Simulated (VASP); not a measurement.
**GaP: relaxation of cell and atoms with optPBE-vdW**

Crystal: GaP.

```
Ga P
1.0
     3.84172    0.00000    0.00000
    -1.92086    3.32703    0.00000
     0.00000    0.00000    6.33293
Ga P
2 2
Direct
  0.33333 0.66667 0.00005
  0.66667 0.33333 0.50005
  0.33333 0.66667 0.37395
  0.66667 0.33333 0.87395
```

Measurements of this composition are mostly on another form, of space group No. 216.

| Quantity | Value |
| --- | --- |
| Program | VASP 6.6.1 |
| Task | relaxation of cell and atoms |
| Functional | optPBE-vdW |
| Potentials or basis | VASP PAW PBE potentials, release 64 (Ga_d, P) |
| Cutoff | 600 eV |
| k mesh | 8 × 8 × 4 |
| Occupations | fermi-dirac, width 0.05 eV |
| Spin | no spin polarisation |
| Further INCAR settings | ALGO = Fast; EDIFF = 1e-06; IBRION = 2; EDIFFG = -0.01; NSW = 60; ISIF = 3 |

```json
{"Relaxed volume": "21.08 Å³/atom", "Relaxed cell": "a = 3.893 Å, b = 3.893 Å, c = 6.422 Å, α = 90.00°, β = 90.00°, γ = 120.00°", "Space group after relaxing (to 0.05 Å)": "P6_3mc (No. 186)", "Energy gained by relaxing": "8.3 meV/atom", "Ionic steps": "3", "Pressure after relaxing": "0.0 GPa", "Band gap on the k mesh": "1.30 eV, direct"}
```

Forces in eV/Å, atoms in the order of the input:
```
Ga   0.000  0.000 -0.003
Ga   0.000  0.000 -0.003
P    0.000  0.000  0.003
P    0.000  0.000  0.003
```

The path:
```csv
step,energy change (eV),largest force (eV/Å),pressure (GPa),volume (Å³)
1,0.0000,0.0148,3.28,80.94
2,-0.0264,0.0117,-1.32,85.90
3,-0.0332,0.0028,-0.03,84.30
```

Final structure:
```yaml
crystal:
  lattice:
    - [3.89324, 0.00000, 0.00000]
    - [-1.94662, 3.37165, 0.00000]
    - [0.00000, 0.00000, 6.42206]
  atoms:
    - { symbol: Ga, position: [0.33333, 0.66667, 0.00013] }
    - { symbol: Ga, position: [0.66667, 0.33333, 0.50013] }
    - { symbol: P, position: [0.33333, 0.66667, 0.37387] }
    - { symbol: P, position: [0.66667, 0.33333, 0.87387] }
```

Levels at points of the mesh, in eV from the valence-band top:
```
           k point  band 14  band 15  band 16  band 17  band 18  band 19  band 20  band 21  band 22
(0.00, 0.00, 0.00)    -1.16    -1.16    -0.18     0.00     0.00     1.30     1.47     3.69     3.69
(0.50, 0.00, 0.00)    -5.53    -3.96    -2.59    -2.30    -1.14     1.63     2.76     3.85     4.68
(0.00, 0.00, 0.50)    -3.93    -0.66    -0.66    -0.66    -0.66     2.03     2.03     4.45     4.45
(0.50, 0.00, 0.50)    -6.50    -2.07    -2.07    -1.98    -1.98     1.68     1.68     3.16     3.16
```

Wall time 4 min on 1 thread of AMD EPYC 9R45 (Zen 5) (shared host), peak memory 0.53 GiB.

Caveat: the PAW data sets were made with another functional, which shifts forces and pressure a little. A k mesh can miss the band edges.
